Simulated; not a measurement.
O-17 NMR of the central transition in AlHO2

Cell: an entry of the Crystallography Open Database (COD), its atoms then relaxed with PBE in this cell.

Space group Pnma (No. 62); a = 9.4253, b = 2.8452, c = 4.4007 Å.

```
site  Wyckoff  site symmetry       x       y       z
  Al       4c            .m.  0.8570  0.7500  0.0506
   H       4c            .m.  0.0927  0.7500  0.4124
  O9       4c            .m.  0.1965  0.7500  0.7009
 O13       4c            .m.  0.0553  0.7500  0.1963
```

One atom of each set is listed.

Computed with an electronic-structure code: DFT, PBE, plane waves and PAW, scalar-relativistic, 420 eV cutoff, Γ-centred 3×7×5 k-points, Fermi–Dirac smearing 0.02 eV.

O-17 has I = 5/2 and Q = -25.58 mb (Pyykkö 2018); at 16.4 T its Larmor frequency is ν₀ = 94.7 MHz. Only the quadrupole interaction is simulated: positions count from each site's isotropic chemical shift, and J coupling is left out, as are shift anisotropy and dipolar coupling, which fast spinning averages.

Problem. Simulate the second-order pattern (fast magic-angle spinning, Gaussian broadening 0.01 kHz) of site O9 (3 Al at 1.86–1.87 Å; also 3 H at 1.60–2.61 Å).

Solution. The calculation gives C_Q = 1.79 MHz and η = 0.53, so ν_Q = 0.268 MHz and the centre of gravity lies at -2.34 ppm (-0.222 kHz).

(offset (kHz), height): (-0.5539, 0), (-0.5293, 4), (-0.5047, 8), (-0.4801, 8), (-0.4554, 9), (-0.4308, 14), (-0.4062, 27), (-0.3816, 29), (-0.3569, 33), (-0.3323, 38), (-0.3077, 50), (-0.2831, 100), (-0.2584, 72), (-0.2338, 66), (-0.2092, 67), (-0.1846, 80), (-0.1599, 85), (-0.1353, 61), (-0.1107, 52), (-0.0861, 46), (-0.0614, 42), (-0.0368, 39), (-0.0122, 13), (0.0124, 0)

At O9 V_zz stands upright on the plane through its three neighbours (within 5°).

At this cell the principal stresses reach 5 GPa in size with PBE, which can matter for small gradients.

Timing: the run behind this (16 atoms in its input) took 41 s (wall time) on one thread of Arm Neoverse V1. The command was `dft run input.yaml --threads 1 --pin off --max-ram 2560MiB --backend cpu --events-out ev --progress --plain --runs-dir out`. The host was shared with other jobs. The program was a development build.
